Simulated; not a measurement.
An 8-atom cell of Li₂PbGeS₄ (I-42m) from a materials database, relaxed with r2SCAN. The symmetry is I-42m (No. 121, tetragonal); a = 6.519 Å, c = 7.883 Å in the conventional setting, 20.94 Å³ an atom. Around Li lie 4 S at 2.46 Å; around Ge lie 4 S at 2.22 Å; around Pb lie 8 S at 3.07–3.23 Å; around S lie 1 Ge at 2.22 Å and 2 Li at 2.46 Å and 2 Pb at 3.07–3.23 Å.

```
CELL_PARAMETERS angstrom
-3.25930 3.25930 3.94174
3.25930 -3.25930 3.94174
3.25930 3.25930 -3.94174
ATOMIC_POSITIONS crystal
Li 0.75000 0.25000 0.50000
Li 0.25000 0.75000 0.50000
Ge 0.50000 0.50000 0.00000
Pb 0.00000 0.00000 0.00000
S 0.46390 0.85805 0.00000
S 0.14195 0.14195 0.60586
S 0.53610 0.53610 0.39414
S 0.85805 0.46390 0.00000
```

3 runs of a PAW code on this cell differ in the functional (and in the settings that go with it). Levels are in eV from each run's valence top; v1 is the last filled band, c1 the first empty one.

Run A, mean stress -0.3 GPa (compression positive):
```
point     v2     v1    c1    c2
    Γ  -0.76  -0.76  5.00  5.60
    X  -0.93  -0.67  4.65  4.71
    P  -1.07  -0.55  4.25  5.15
    N  -0.89   0.00  4.02  4.60
```

Run B, mean stress 0.0 GPa (compression positive):
```
point     v2     v1    c1    c2
    Γ  -0.66  -0.66  3.78  4.25
    X  -0.85  -0.55  3.49  3.50
    P  -0.92  -0.53  3.02  3.94
    N  -0.81   0.00  2.95  3.45
```

Run C, mean stress -0.2 GPa (compression positive):
```
point     v2     v1    c1    c2
    Γ  -0.74  -0.74  4.30  4.89
    X  -0.92  -0.64  3.97  4.02
    P  -1.04  -0.54  3.56  4.45
    N  -0.88   0.00  3.36  3.92
```

Question: Match the runs to r2SCAN, HSE06, PBE0.

Answer: A is PBE0, B is r2SCAN, C is HSE06. In order of the gap: r2SCAN 2.63, HSE06 3.06, PBE0 3.71 eV.

Spin-unpolarised throughout; all numbers are computed.

Spin-orbit coupling is left out; in compounds of Pb, Bi, Tl or Hg it can lower a gap by up to about 1 eV, split its edges or invert the bands.

The stress of a hybrid is loosely converged in these runs.

The meshes of the hybrids are coarse, so their gaps aren't converged to the digits shown.

Wall times with 8 atoms in the input: PBE band structure, 5 s; r2SCAN single point, 6.3 s; PBE relaxation, 10 s; r2SCAN relaxation, 21 s; HSE06 single point, 92 s; PBE0 single point, 93 s. They ran on 4 threads of Intel Xeon 6975P-C (Granite Rapids). Launch command: `dft run input.yaml --threads 4 --pin off --max-ram 5529MiB --backend cpu --events-out ev --progress --plain --runs-dir out`. This isn't a like-for-like benchmark. The hosts were shared, so the times are rough. The program was a development build.
